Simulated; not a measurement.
A surface is cut from this relaxed crystal of TaF₃:

Space group Pm-3m (No. 221). a = 4.076 Å, b = 4.076 Å, c = 4.076 Å, α = 90.00°, β = 90.00°, γ = 90.00°
| atom | site | symmetry | x | y | z |
| --- | --- | --- | --- | --- | --- |
| Ta | 1a | m-3m | 0.0000 | 0.0000 | 0.0000 |
| F | 3d | 4/mm.m | 0.5000 | 0.0000 | 0.0000 |

Miller indices refer to the conventional cell of Pm-3m (No. 221), a = 4.076 Å, b = 4.076 Å, c = 4.076 Å, α = 90.00°, β = 90.00°, γ = 90.00°.

Consider the (100) slab of 6 planes, 10.2 Å thick with 15 Å of vacuum as cut; outer planes TaF2 (top) and F (bottom), all atoms relaxed.

Method: DFT PBEsol, scalar-relativistic, plane waves, PAW. Settings: cutoff 420 eV, Γ-centred mesh 9×9×1 on the computed 12-atom cell, Gaussian smearing of 0.10 eV; no spin polarisation. The cell repeats along c with a dipole correction in the vacuum.

(1) Estimate the surface energy (mean of both faces).

(2) Estimate the work function.

(3) Give the dipole of the slab along +c, per cell.

(4) The top two planes lie 2.038 Å apart in the bulk. How does relaxation change this?

Spin-orbit coupling is left out, which matters for the bands of heavy elements. In some of the runs charge leaks into the vacuum, so their work functions can be off.

## Answers

(1) 0.59 J/m².

(2) 3.76 eV (top), 4.54 eV (bottom).

(3) 0.07 e·Å.

(4) The spacing becomes 2.112 Å (+3.6 %), and the top plane rumples by 0.014 Å.

Wall times, where recorded: PBEsol single point (2 runs, 4 to 12 atoms), 1.8 to 23 s each on one thread (processor not recorded); PBEsol cell relaxation (4 atoms), 18 s on one thread of Arm Neoverse V1; PBEsol relaxation (12 atoms), 1.8 min on one thread (processor not recorded). The times give a sense of scale, and aren't a controlled comparison. Some hosts were shared with other jobs. The program was a development build.
